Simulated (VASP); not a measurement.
Runs of VASP 6.6.1 on PbAu2. The structure is cubic, space group Fd-3m (No. 227). The conventional cell has a = 7.927 Å, b = 7.927 Å, c = 7.927 Å, α = 90.00°, β = 90.00°, γ = 90.00°. Pb (site symmetry -43m) has 12 Au at 3.29 Å and 4 Pb at 3.43 Å as nearest neighbours. Au (site symmetry -3m) is surrounded by 6 Au at 2.80 Å. 

```tsv
task	level	spin	cell	k mesh	cutoff (eV)	smearing	gap on the mesh (eV)	pressure (GPa)	relaxed volume (Å³/atom)
relaxation of cell and atoms	RPBE	off	relaxed	6 × 6 × 6	600	fermi-dirac 0.05 eV	none	0.0	23.01
band structure	BLYP	off	as given	6 × 6 × 6	520	fermi-dirac 0.05 eV	-	15.6	-
relaxation of cell and atoms	revPBE	off	relaxed	6 × 6 × 6	600	fermi-dirac 0.05 eV	none	0.0	22.77
single point	PBE	off	as given	6 × 6 × 6	520	gaussian 0.011 eV	none	(a)	-
band structure	RPBE	off	as given	6 × 6 × 6	520	fermi-dirac 0.05 eV	-	(b)	-
relaxation of cell and atoms	BLYP	off	relaxed	6 × 6 × 6	600	fermi-dirac 0.05 eV	0.15	0.0	24.28
```

Alike in all rows: potentials or basis VASP PAW PBE potentials, release 64 (Pb_d, Au).

Problem. Estimate the missing entries.

Solution. (a) 7.1; (b) 10.0.

Caveats: the PAW data sets were made with another functional, which shifts forces and pressure a little (some runs); spin-orbit coupling is left out, which moves the levels of the heavy elements (some runs); the volume moved by +11 % from the deposited cell, more than functionals usually miss (some runs); so large a pressure means that the cell lies far from this level's equilibrium, or that cutoff or potentials fall short (some runs); the potentials were made for another functional, which shifts forces and pressure (some runs); the volume moved by over 15 % at a fixed basis, so the end points are rough (some runs); spin-orbit coupling is left out, which as a rule narrows the gap of such compounds by several tenths of an eV (some runs).

A k mesh can miss the band edges, and the runs leave out spin-orbit coupling on Au, Pb.

A gap of «none» marks a metal or a gap under the smearing width.

Wall time of the runs with 6 atoms in the input: PBE single point, 2 min; RPBE cell relaxation, 6.7 min; RPBE band structure, 7.1 min; BLYP band structure, 14 min; revPBE cell relaxation, 14 min; BLYP cell relaxation, 18 min. They ran on one MPI rank of Intel Xeon Platinum 8259CL (Skylake/Cascade Lake). Launch command: `mpirun -np 1 vasp_std > vasp.out`. Each time covers all that its run computed. The hosts were shared with other jobs, which can slow a run.
